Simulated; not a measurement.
# Calculated field gradients at the nuclei for TeH2O4

The cell is a computed structure from the Materials Project (it need not be an observed phase), atoms as given.

Space group P2_1/c (No. 14); a = 5.8950, b = 4.8531, c = 5.2249 Å, β = 116.15°.

| site | Wyckoff | site symmetry | x | y | z |
| --- | --- | --- | --- | --- | --- |
| Te | 2a | -1 | 0.0000 | 0.5000 | 0.5000 |
| H | 4e | 1 | 0.6084 | 0.2597 | 0.1980 |
| O7 | 4e | 1 | 0.6634 | 0.3650 | 0.3760 |
| O11 | 4e | 1 | 0.1107 | 0.1867 | 0.3585 |

One atom of each set is listed.

The numbers come from a DFT calculation (r2SCAN, plane waves and PAW, scalar-relativistic, 500 eV cutoff, Γ-centred 4×4×5 k-points, Fermi–Dirac smearing 0.02 eV).

V_zz is the principal component of the electric field gradient with the largest magnitude, η = (V_xx − V_yy)/V_zz and C_Q = eQV_zz/h.

²H: I = 1, Q = 2.858 mb; ¹⁷O: I = 5/2, Q = -25.58 mb. Q values from Pyykkö, Mol. Phys. 116, 1328 (2018).

(1) What field gradients does the calculation give at each kind of site?

## Answers

(1) 

```csv
site,atoms,first shell,"V_xx, V_yy, V_zz (10²¹ V/m²)",η,C_Q (MHz)
Te,2,6 O at 1.91–1.93 Å,"4.02, 6.87, -10.89",0.26,–
H,4,1 O at 0.98 Å; also 1 O at 1.94 Å,"-1.56, -1.96, 3.52",0.11,0.243
O7,4,"1 H at 0.98 Å, 1 Te at 1.91 Å; also 1 H at 1.94 Å","1.44, 12.73, -14.17",0.80,8.76
O11,4,"2 Te at 1.92–1.93 Å, angle 136°","-3.55, -11.72, 15.27",0.54,-9.45
```

At H V_zz points along its bond to O (within 1°). At O11 V_zz runs parallel to the line that joins its two neighbours (within 1°).

Te has no stable isotope with a ground-state quadrupole moment in the table, so no C_Q is given.

Without spin–orbit coupling the gradients at and beside Te can be off by some per cent, at some sites by more.

Hardware: 1 thread of Arm Neoverse V2 (aarch64; 8 cores open to the job, memory cap 2.5 GiB, no GPU), a shared host with a load of 0.6 a core. Wall time 39 s, CPU time 39 s, peak memory 0.77 GiB.
